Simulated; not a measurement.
This is a single-point calculation with the program on BaO (P6_3/mmc) from a database structure; the level of theory is PBE0. Cell and atoms come from a relaxation with r2SCAN.

The input:
```yaml
crystal:
  lattice:
    - [3.7867567961, 0.0, 0.0]
    - [-1.893378398, 3.2794275834, 0.0]
    - [0.0, 0.0, 6.6167311945]
  atoms:
    - { symbol: Ba, position: [0.3333333333, 0.6666666667, 0.25] }
    - { symbol: Ba, position: [0.6666666667, 0.3333333333, 0.75] }
    - { symbol: O, position: [0.0, 0.0, 0.5] }
    - { symbol: O, position: [0.0, 0.0, 0.0] }
kpoints:
  mp_grid: { grid: [6, 6, 4] }
  band_path:
    path:
      - [0.0, 0.0, 0.0]
      - [0.5, 0.0, 0.0]
      - [0.3333333333, 0.3333333333, 0.0]
      - [0.0, 0.0, 0.5]
      - [0.5, 0.0, 0.5]
      - [0.3333333333, 0.3333333333, 0.5]
      - [0.0, 0.5, 0.0]
    npoints: 1
hamiltonian:
  xc: pbe0
scf:
  occupations: { method: fixed }
  n_extra_bands: 5
output:
  forces: true
  stress: true
  eigenvalues: true
```

Command: `dft run input.yaml --threads 2 --pin off --max-ram 2211MiB --backend cpu --events-out ev --progress --plain --runs-dir out`. It took 100 s on 2 threads of Arm Neoverse V2, with other jobs on the host, load about 0.2 per core; peak host memory 1.8 GiB.

What the program printed (shortened):
```
scf.n_extra_bands = 5 over 16 filled bands (N_el = 32.0): the run solves 21 bands
Functional definition: PBE0
Crystal: 4 atoms, lattice volume = 82.169 Å³
Basis set: ecut = 420 eV, 1607 PW (Γ)
Symmetry: 24 space group operations
Space group: P63/mmc (ITA 194)
k-points: 21 of 144
[warm-up without exact exchange]
SCF iter   1: HF=-13038.995117 eV  Δρ=2.81e-3  dr2=3.50e-3
SCF iter   2: HF=-13038.997675 eV  Δρ=2.29e-3  dr2=3.34e-3
SCF iter   3: HF=-13038.997162 eV  Δρ=9.27e-4  dr2=3.11e-4
SCF 1 stopped early in 3 iterations: F = -13038.997197 eV  dr2 = 3.11e-4
[exact exchange on]
SCF iter   1: HF=-13046.263040 eV  Δρ=8.43e-3  dr2=1.13e-1
preconditioner: auto → none  [insulator: Δε(μ)=4.758 eV  ℏωp=21.7 eV]
SCF iter   2: HF=-13046.242112 eV  Δρ=9.46e-3  dr2=5.62e-2
SCF iter   3: HF=-13046.229966 eV  Δρ=2.00e-3  dr2=4.90e-3
SCF iter   4: HF=-13046.245943 eV  Δρ=1.22e-3  dr2=2.22e-3
SCF iter   5: HF=-13046.245337 eV  Δρ=1.82e-4  dr2=6.08e-5
SCF iter   6: HF=-13046.245620 eV  Δρ=1.16e-4  dr2=1.20e-5
SCF 2 stopped early in 6 iterations: F = -13046.245614 eV  dr2 = 1.20e-5
hybrid outer 1: dexx = +1.938e-2 eV, tail = 5.02e-5 eV
SCF iter   1: HF=-13046.245576 eV  Δρ=4.14e-5  dr2=9.38e-7
SCF iter   2: HF=-13046.245578 eV  Δρ=1.85e-5  dr2=3.11e-7
SCF iter   3: HF=-13046.245577 eV  Δρ=1.64e-5  dr2=1.61e-7
SCF iter   4: HF=-13046.245577 eV  Δρ=2.73e-6  dr2=2.35e-8
SCF iter   5: HF=-13046.245577 eV  Δρ=1.21e-6  dr2=1.05e-9
SCF 3 converged in 5 iterations: F = -13046.245577 eV  dr2 = 1.05e-9
hybrid outer 2: dexx = +9.295e-7 eV, tail = 1.89e-8 eV, Δε = 3.20e-3 eV
Free energy (F): -13046.245579 eV
Fermi energy:    7.685893 eV
--- Per-component energies (eV) ---
  E_band       = -77.237664
  E_kinetic    = 692.619199
  E_local      = -1101.173978
  E_nonlocal   = 207.151421
  E_hartree    = 397.849558
  E_xc         = -377.265437
  E_vxc        = -360.561485
  E_exx        = -89.874872
  E_paw        = -10795.483043
  E_vpaw       = -131.225656
  E_ewald      = -1979.717298
  E_core_change = -0.355868
--- Forces (eV/Å), atoms counted from 1 ---
  atom   1  Ba      0.00000      0.00000      0.00000
  atom   2  Ba      0.00000      0.00000      0.00000
  atom   3  O       0.00000      0.00000      0.00000
  atom   4  O       0.00000      0.00000      0.00000
--- Stress (GPa, compression-positive) ---
       -0.337133       0.000000       0.000000
        0.000000      -0.337133       0.000000
        0.000000       0.000000      -0.629830
  P = ⅓ Tr σ = -0.4347 GPa (-4.347 kbar)
```

The file bands.tsv (bands near the Fermi energy, numbered from 0, rounded):
```tsv
# k_distance	band_11	band_12	band_13	band_14	band_15	band_16	band_17	band_18	band_19
# fermi_ev = 7.685893
# [0, 0, 0] at k_distance = 0.000000
# [0.5, 0, 0] at k_distance = 0.957970
# [0.3333333333, 0.3333333333, 0] at k_distance = 1.511054
# [0, 0, 0.5] at k_distance = 2.714814
# [0.5, 0, 0.5] at k_distance = 3.672784
# [0.3333333333, 0.3333333333, 0.5] at k_distance = 4.225868
# [0, 0.5, 0] at k_distance = 4.954794
# levels_relative_to = fermi_ev
0.000	-1.047	-1.047	-1.001	-1.001	0.000	5.338	5.980	6.341	7.472
0.958	-1.565	-1.227	-0.667	-0.281	-0.040	4.535	6.988	7.275	9.532
1.511	-1.105	-0.906	-0.874	-0.874	-0.787	6.361	6.361	8.461	8.911
2.715	-1.286	-1.051	-1.051	-1.051	-1.051	6.185	6.185	7.850	7.850
3.673	-1.142	-1.123	-1.123	-0.921	-0.921	5.868	5.868	7.745	7.745
4.226	-2.009	-0.911	-0.911	-0.058	-0.058	6.874	6.874	7.669	7.669
4.955	-1.565	-1.227	-0.667	-0.281	-0.040	4.535	6.988	7.275	9.532
```
In order the rows are Γ, M, K, A, L, H, M.

PBE0 gives an indirect gap of 4.53 eV, from Γ to M; the least direct gap is 4.58 eV at M. The gap is the least over the mesh and the extra points. The mean pressure at these positions is -0.4 GPa, compression counted positive. The stress of a hybrid is loosely converged here.

The values are computed, spin-unpolarised, and not measurements.

The runs are scalar-relativistic, without spin-orbit coupling.

The meshes of the hybrids are coarse, so their gaps aren't converged to the digits shown.
